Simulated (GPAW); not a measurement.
# InTe (Fm-3m) in GPAW: convergence with k mesh

Aim: find how far k mesh must go before the results for InTe settle, at PBE. This setting moves, with any that are tied to it; all else stays.

Everything below comes from runs of GPAW 26.7.0. Logs are shortened: lines on timing, memory, paths and dates and some standing lists are left out, and cuts for length are marked. The log counts tension as positive stress, the text compression.

## 1. The crystal as given

It takes space group Fm-3m (No. 225, cubic). Conventional cell: a = 6.160 Å, b = 6.160 Å, c = 6.160 Å, α = 90.00°, β = 90.00°, γ = 90.00°. Around Te (site symmetry m-3m) lie 6 In at 3.08 Å. In (site symmetry m-3m) is surrounded by 6 Te at 3.08 Å.

## 2. With k mesh 2 × 2 × 2

run.py reads:

```python
from ase import Atoms
from ase.dft.bandgap import bandgap
from ase.io import write
from ase.units import GPa
from gpaw import GPAW, PW

atoms = Atoms(['Te', 'In'],
              cell=[[0.0, 3.08, 3.08],
                    [3.08, 0.0, 3.08],
                    [3.08, 3.08, 0.0]],
              scaled_positions=[[0.5, 0.5, 0.5],
                                [0.0, 0.0, 0.0]],
              pbc=True)

calc = GPAW(mode=PW(600),
            xc='PBE',
            kpts={'size': (2, 2, 2), 'gamma': True},
            occupations={'name': 'fermi-dirac', 'width': 0.05},
            nbands=18,
            convergence={'density': 1e-05, 'energy': 1e-05},
            maxiter=100,
            txt='gpaw.txt')
atoms.calc = calc
energy = atoms.get_potential_energy()
forces = atoms.get_forces()
stress = atoms.get_stress()
calc.write('gs.gpw')
write('result.traj', atoms)
print(f'Energy: {energy:.6f} eV')
print('Forces (eV/A):')
print(forces.round(4))
print('Stress (GPa):', (stress / GPa).round(3))
print('Fermi level:', round(calc.get_fermi_level(), 4), 'eV')
print(f'Gap: {bandgap(calc)[0]:.4f} eV, direct: {bandgap(calc, direct=True)[0]:.4f} eV')
```

Potentials or basis: GPAW PAW data sets (gpaw-data 1.2.1), pw.

Started as:

```
$ OMP_NUM_THREADS=1 python run.py
```

It took 4 s on 1 thread of Arm Neoverse V1, shared host; peak memory 0.14 GiB.

Results:

```
Free energy            : -5.9421 eV
Pressure               : 8.7 GPa
Band gap on the k mesh : none (metal or under the smearing width)
```

## 3. With k mesh 3 × 3 × 3

Edit run.py of step 2 so:

```diff
@@ -16,3 +16,3 @@
             xc='PBE',
-            kpts={'size': (2, 2, 2), 'gamma': True},
+            kpts={'size': (3, 3, 3), 'gamma': True},
             occupations={'name': 'fermi-dirac', 'width': 0.05},
```

Potentials or basis: GPAW PAW data sets (gpaw-data 1.2.1), pw.

Started as:

```
$ OMP_NUM_THREADS=1 python run.py
```

Run time: 4.3 s. Hardware: 1 thread of Arm Neoverse V1, shared host; peak memory 0.14 GiB.

What came out:

* Free energy: -6.4745 eV
* Pressure: 2.9 GPa
* Band gap on the k mesh: none (metal or under the smearing width)

## 4. With k mesh 4 × 4 × 4

Edit run.py of step 3 so:

```diff
@@ -16,3 +16,3 @@
             xc='PBE',
-            kpts={'size': (3, 3, 3), 'gamma': True},
+            kpts={'size': (4, 4, 4), 'gamma': True},
             occupations={'name': 'fermi-dirac', 'width': 0.05},
```

Started as:

```
$ OMP_NUM_THREADS=1 python run.py
```

Run time: 6.4 s. Hardware: 1 thread of Arm Neoverse V1, shared host; peak memory 0.15 GiB.

Results (log left out):

```yaml
Free_energy: -6.6243 eV
Pressure: 2.1 GPa
Band_gap_on_the_k_mesh: none (metal or under the smearing width)
```

## 5. With k mesh 5 × 5 × 5

Edit run.py of step 4 so:

```diff
@@ -16,3 +16,3 @@
             xc='PBE',
-            kpts={'size': (4, 4, 4), 'gamma': True},
+            kpts={'size': (5, 5, 5), 'gamma': True},
             occupations={'name': 'fermi-dirac', 'width': 0.05},
```

Started as:

```
$ OMP_NUM_THREADS=1 python run.py
```

It took 7.2 s on 1 thread of Arm Neoverse V1, shared host; peak memory 0.15 GiB.

Results (log left out):

```
Free energy            : -6.4859 eV
Pressure               : 2.4 GPa
Band gap on the k mesh : none (metal or under the smearing width)
```

## 6. With k mesh 6 × 6 × 6

Edit run.py of step 5 so:

```diff
@@ -16,3 +16,3 @@
             xc='PBE',
-            kpts={'size': (5, 5, 5), 'gamma': True},
+            kpts={'size': (6, 6, 6), 'gamma': True},
             occupations={'name': 'fermi-dirac', 'width': 0.05},
```

Potentials or basis: GPAW PAW data sets (gpaw-data 1.2.1), pw.

Started as:

```
$ OMP_NUM_THREADS=1 python run.py
```

It took 9.9 s on 1 thread of Arm Neoverse V1, shared host; peak memory 0.15 GiB.

Results (log left out):

* Free energy: -6.5042 eV
* Pressure: 2.5 GPa
* Band gap on the k mesh: none (metal or under the smearing width)

## 7. With k mesh 7 × 7 × 7

Edit run.py of step 6 so:

```diff
@@ -16,3 +16,3 @@
             xc='PBE',
-            kpts={'size': (6, 6, 6), 'gamma': True},
+            kpts={'size': (7, 7, 7), 'gamma': True},
             occupations={'name': 'fermi-dirac', 'width': 0.05},
```

Started as:

```
$ OMP_NUM_THREADS=1 python run.py
```

Wall time 12 s (1 thread of Arm Neoverse V1, shared host); peak memory 0.16 GiB.

It converged, with:

| Item | Value |
| --- | --- |
| Free energy | -6.5120 eV |
| Pressure | 2.7 GPa |
| Band gap on the k mesh | none (metal or under the smearing width) |

## 8. With k mesh 8 × 8 × 8

Edit run.py of step 7 so:

```diff
@@ -16,3 +16,3 @@
             xc='PBE',
-            kpts={'size': (7, 7, 7), 'gamma': True},
+            kpts={'size': (8, 8, 8), 'gamma': True},
             occupations={'name': 'fermi-dirac', 'width': 0.05},
```

Started as:

```
$ OMP_NUM_THREADS=1 python run.py
```

Wall time 16 s (1 thread of Arm Neoverse V1, shared host); peak memory 0.17 GiB.

The run converged. Its results:

```yaml
Free_energy: -6.5399 eV
Pressure: 2.6 GPa
Band_gap_on_the_k_mesh: none (metal or under the smearing width)
```

## 9. With k mesh 10 × 10 × 10

Edit run.py of step 8 so:

```diff
@@ -16,3 +16,3 @@
             xc='PBE',
-            kpts={'size': (8, 8, 8), 'gamma': True},
+            kpts={'size': (10, 10, 10), 'gamma': True},
             occupations={'name': 'fermi-dirac', 'width': 0.05},
```

Potentials or basis: GPAW PAW data sets (gpaw-data 1.2.1), pw.

Started as:

```
$ OMP_NUM_THREADS=1 python run.py
```

gpaw.txt:

```text
__  _  _
 | _ |_)|_||  |
 |__||  | ||/\| - 26.7.0

Input parameters:
  mode=PW(ecut=600.0),
  convergence={'density': 1e-05, 'energy': 1e-05},
  kpts=MonkhorstPack(size=(10, 10, 10), gamma=True),
  maxiter=100,
  nbands=18,
  occupations=Occupations(name='fermi-dirac', width=0.05),
  xc=XC(name='PBE')

Diagonalizing LCAO Hamiltonian
Converting LCAO to pw mode

                Te

       In

Atoms  # Å, Bohr magnetons
|   | symbol |        x |        y |        z |    initial magnetic moments |
|---|--------|----------|----------|----------|-----------------------------|
| 0 |     Te | 3.080000 | 3.080000 | 3.080000 | ( 0.0000,  0.0000,  0.0000) |
| 1 |     In | 0.000000 | 0.000000 | 0.000000 | ( 0.0000,  0.0000,  0.0000) |

Unit cell  # Å
| periodic |        x |        y |        z |  lengths |    angles |
|----------|----------|----------|----------|----------|-----------|
|      yes | 0.000000 | 3.080000 | 3.080000 | 4.355778 | 60.000000 |
|      yes | 3.080000 | 0.000000 | 3.080000 | 4.355778 | 60.000000 |
|      yes | 3.080000 | 3.080000 | 0.000000 | 4.355778 | 60.000000 |

Number of symmetries: 48
Symmetry operations  # r_c * U_cc + t_c -> r_c
|    | kind |            matrix            |
|----|------|------------------------------|
|  0 |  σ   |  1, 0, 0,  1, 0,-1,  1,-1, 0 |
|  1 |  C2  |  1, 0, 0,  1,-1, 0,  1, 0,-1 |
|  2 |  E   |  1, 0, 0,  0, 1, 0,  0, 0, 1 |
|  3 |  σ   |  1, 0, 0,  0, 0, 1,  0, 1, 0 |
|  4 |  C4  |  1, 0,-1,  1, 0, 0,  1,-1, 0 |
|  5 |  S6  |  1, 0,-1,  1,-1, 0,  1, 0, 0 |
|  6 |  σ   |  1, 0,-1,  0, 1,-1,  0, 0,-1 |
|  7 |  C3  |  1, 0,-1,  0, 0,-1,  0, 1,-1 |
|  8 |  S6  |  1,-1, 0,  1, 0, 0,  1, 0,-1 |
|  9 |  C4  |  1,-1, 0,  1, 0,-1,  1, 0, 0 |
| 10 |  C3  |  1,-1, 0,  0,-1, 1,  0,-1, 0 |
| 11 |  σ   |  1,-1, 0,  0,-1, 0,  0,-1, 1 |
| 12 |  σ   |  0, 1, 0,  1, 0, 0,  0, 0, 1 |
| 13 |  C4  |  0, 1, 0,  0, 1,-1, -1, 1, 0 |
| 14 |  C3  |  0, 1, 0,  0, 0, 1,  1, 0, 0 |
| 15 |  S6  |  0, 1, 0, -1, 1, 0,  0, 1,-1 |
| 16 |  C2  |  0, 1,-1,  1, 0,-1,  0, 0,-1 |
| 17 |  σ   |  0, 1,-1,  0, 1, 0, -1, 1, 0 |
| 18 |  S4  |  0, 1,-1,  0, 0,-1,  1, 0,-1 |
| 19 |  C4  |  0, 1,-1, -1, 1, 0,  0, 1, 0 |
| 20 |  C3  |  0, 0, 1,  1, 0, 0,  0, 1, 0 |
| 21 |  σ   |  0, 0, 1,  0, 1, 0,  1, 0, 0 |
| 22 |  S6  |  0, 0, 1,  0,-1, 1, -1, 0, 1 |
| 23 |  C4  |  0, 0, 1, -1, 0, 1,  0,-1, 1 |
| 24 |  S4  |  0, 0,-1,  1, 0,-1,  0, 1,-1 |
| 25 |  C3  |  0, 0,-1,  0, 1,-1,  1, 0,-1 |
| 26 |  C2  |  0, 0,-1,  0,-1, 0, -1, 0, 0 |
| 27 |  S6  |  0, 0,-1, -1, 0, 0,  0,-1, 0 |
| 28 |  S4  |  0,-1, 1,  1,-1, 0,  0,-1, 0 |
| 29 |  C4  |  0,-1, 1,  0, 0, 1, -1, 0, 1 |
| 30 |  C2  |  0,-1, 1,  0,-1, 0,  1,-1, 0 |
| 31 |  σ   |  0,-1, 1, -1, 0, 1,  0, 0, 1 |
| 32 |  C3  |  0,-1, 0,  1,-1, 0,  0,-1, 1 |
| 33 |  S6  |  0,-1, 0,  0, 0,-1, -1, 0, 0 |
| 34 |  S4  |  0,-1, 0,  0,-1, 1,  1,-1, 0 |
| 35 |  C2  |  0,-1, 0, -1, 0, 0,  0, 0,-1 |
| 36 |  C2  | -1, 1, 0,  0, 1, 0,  0, 1,-1 |
| 37 |  S6  | -1, 1, 0,  0, 1,-1,  0, 1, 0 |
| 38 |  S4  | -1, 1, 0, -1, 0, 1, -1, 0, 0 |
| 39 |  C3  | -1, 1, 0, -1, 0, 0, -1, 0, 1 |
| 40 |  S6  | -1, 0, 1,  0, 0, 1,  0,-1, 1 |
| 41 |  C2  | -1, 0, 1,  0,-1, 1,  0, 0, 1 |
| 42 |  C3  | -1, 0, 1, -1, 1, 0, -1, 0, 0 |
| 43 |  S4  | -1, 0, 1, -1, 0, 0, -1, 1, 0 |
| 44 |  C2  | -1, 0, 0,  0, 0,-1,  0,-1, 0 |
| 45 |  i   | -1, 0, 0,  0,-1, 0,  0, 0,-1 |
| 46 |  σ   | -1, 0, 0, -1, 1, 0, -1, 0, 1 |
| 47 |  C2  | -1, 0, 0, -1, 0, 1, -1, 1, 0 |

BZ-sampling:
  Number of BZ points: 1000
  Number of IBZ points: 47

  Monkhorst-Pack size: [10, 10, 10]
  Monkhorst-Pack shift: [0.05, 0.05, 0.05]

K-points  # in reciprocal-cell coordinates
|     |                                coordinates |     weight |
|-----|--------------------------------------------|------------|
|   0 | (  0.00000000,   0.00000000,   0.00000000) | 0.00100000 |
|   1 | (  0.10000000,   0.10000000,   0.00000000) | 0.00600000 |
|   2 | (  0.10000000,   0.10000000,   0.10000000) | 0.00800000 |
|   3 | (  0.20000000,   0.10000000,   0.10000000) | 0.01200000 |
|   4 | (  0.20000000,   0.20000000,   0.00000000) | 0.00600000 |
|   5 | (  0.20000000,   0.20000000,   0.10000000) | 0.02400000 |
|   6 | (  0.20000000,   0.20000000,   0.20000000) | 0.00800000 |
|   7 | (  0.30000000,   0.20000000,   0.10000000) | 0.02400000 |
|   8 | (  0.30000000,   0.20000000,   0.20000000) | 0.02400000 |
|   9 | (  0.30000000,   0.30000000,   0.00000000) | 0.00600000 |
| ... |                                            |            |
|  46 | (  0.50000000,   0.50000000,   0.50000000) | 0.00400000 |

Plane wave coefficients: 1980
Cutoff: 600.0 eV

Spin-components: 1 (collinear spins)
Bands:           18
Projectors:      11
Spin-degeneracy: 2
Datatype:        complex128

Parallelization:
  kpt:    1
  domain: 1
  band:   1

Density:
  Valence electrons: 19.0
  Components: 1
  Grid points: [25 25 25]
  Charge: 0.0  # |e|

Potential:
  Grid points: [25 25 25]

species:
  Te:
    name:    Tellurium
    Z:       52.0
    valence: 6
    core:    46
    charge:  0.0  # [|e|]
    compensation charges:
      type: gauss
      rc: 0.36  # [Å]
      lmax: 2
    cutoffs:
      filter: 2.09  # [Å]
      core: 3.17  # [Å]
    projectors
    | kind |    occ | energy [eV] | rcut [Å] |
    |------|--------|-------------|----------|
    |   5s |  2.000 |     -15.089 |    1.180 |
    |   5p |  4.000 |      -5.955 |    1.196 |
    |    s |        |      12.123 |    1.180 |
    |    p |        |      21.256 |    1.196 |
    |    d |        |       0.000 |    1.238 |

    Using partial waves for Te as LCAO basis

  In:
    name:    Indium
    Z:       49.0
    valence: 13
    core:    36
    charge:  0.0  # [|e|]
    compensation charges:
      type: gauss
      rc: 0.36  # [Å]
      lmax: 2
    cutoffs:
      filter: 2.09  # [Å]
      core: 2.48  # [Å]
    projectors
    | kind |    occ | energy [eV] | rcut [Å] |
    |------|--------|-------------|----------|
    |   5s |  2.000 |      -8.203 |    1.185 |
    |   5p |  1.000 |      -2.521 |    1.244 |
    |   4d | 10.000 |     -18.629 |    1.148 |
    |    s |        |      19.008 |    1.185 |
    |    p |        |      24.691 |    1.244 |
    |    d |        |       8.583 |    1.148 |

    Using partial waves for In as LCAO basis

Reference energy: -344766.103094  # eV

eigensolver:
  PPCG
  Converge bands: occupied
  niter=2

density mixing:
  MSR1-Mixer
  Pratt-step length: 0.05
  Maximum mixing coefficient: 0.75
  Old densities: 10
  SVD Regularization: 0.005
  Good broyden scale: 1.0
  Trust region scale: 1.0
  Backstep threshold: 4.0
  History deletion threshold: 6.0
  Fourier metric: weight=20.0, sigma=0.015

occupation numbers:
  Fermi-Dirac:
    width: 0.0500  # eV

poisson solver:
  ecut: 4800.0  # eV

xc functional:
  name: PBE with 2 nearest neighbor stencil

convergence criteria:
- Maximum integral of absolute [dens]ity change: 1e-05 electrons / valence electron
- Maximum [total energy] change in last 3 cyles: 1e-05 eV / valence electron
- Maximum integral of absolute [eigenst]ate change: 4e-08 eV^2 / valence electron
maximum number of iterations: 100

SCF iterations
|iter     | |      energy | eigst |  dens |
|---------|-|-------------|-------|-------|
|iter:   1| |   -6.602065 | -0.30 |       |
|iter:   2| |   -6.595029 | -2.34 | -1.45 |
|iter:   3| |   -6.559341 | -2.40 | -1.48 |
|iter:   4| |   -6.560475 | -3.55 | -2.06 |
|iter:   5| |   -6.560737 | -4.67 | -2.61 |
|iter:   6| |   -6.560757 | -6.00 | -3.20 |
|iter:   7| |   -6.560758c| -7.51c| -4.08 |
|iter:   8| |   -6.560758c| -7.52c| -4.66 |
|iter:   9| |   -6.560758c| -8.50c| -5.82c|

Converged in 9 steps
Energy contributions relative to reference atoms: (reference = -344766.103094)

Energy contributions:
  Kinetic:          22.162701
  Coulomb:         -20.677597
  Zero:              0.301369
  External:          0.000000
  Xc:               -8.345278
  Entropy:          -0.003905
  Spinorbit:         0.000000
  ----------------------------
  Free energy:      -6.562710
  Extrapolated:     -6.560758

dipole moment: (-20.744199, -20.744199, -20.744199)  # |e|*Ang

Fermi level: 6.683
Eigenvalues  # (at kpt = [0.000, 0.000, 0.000])
| band index |      eig [eV] | occ [0-2] |
|------------|---------------|-----------|
|          0 |        -7.944 |     2.000 |
|        ... |               |           |
|          2 |        -7.919 |     2.000 |
|          3 |        -7.919 |     2.000 |
|          4 |        -7.919 |     2.000 |
|          5 |        -5.938 |     2.000 |
|          6 |         4.475 |     2.000 |
|          7 |         5.026 |     2.000 |
[... 8 lines left out ...]
|         16 |        13.907 |     0.000 |
|         17 |        14.789 |     0.000 |

No gap
No difference between direct/indirect transitions

Forces  # eV/Ang
|        x |        y |        z |
|----------|----------|----------|
|  0.00000 | -0.00000 | -0.00000 |  # Te   0
| -0.00000 |  0.00000 | -0.00000 |  # In   1

Stress tensor  # eV/Ang^3
|         x |         y |         z |
|-----------|-----------|-----------|
| -0.015206 | -0.000000 | -0.000000 |
| -0.000000 | -0.015206 | -0.000000 |
| -0.000000 | -0.000000 | -0.015206 |

# Writing to gs.gpw (mode='')
```

Run time: 24 s. Hardware: 1 thread of Arm Neoverse V1, shared host; peak memory 0.18 GiB.

What came out:

- Free energy: -6.5627 eV
- Pressure: 2.4 GPa
- Band gap on the k mesh: none (metal or under the smearing width)

## 10. The series at a glance

```csv
k mesh,"energy less the tightest run, at zero smearing (meV/atom)",pressure (GPa),SCF cycles,CPU time (s),peak memory (GiB)
2 × 2 × 2,309.35,8.70,9,4,0.14
3 × 3 × 3,50.81,2.87,9,4.3,0.14
4 × 4 × 4,-30.28,2.11,9,6.4,0.15
5 × 5 × 5,43.73,2.36,9,7.2,0.15
6 × 6 × 6,33.06,2.49,9,9.9,0.15
7 × 7 × 7,27.46,2.71,9,12,0.16
8 × 8 × 8,13.13,2.64,9,16,0.17
10 × 10 × 10,0.00,2.44,9,24,0.18
```

Not settled before the last step: the energy (to 1 meV/atom), the pressure (to 0.1 GPa). Meshes of other sizes hit other points, so gaps and Fermi surfaces needn't settle smoothly. The tightest run that finished is the yardstick and may itself not be fully converged.
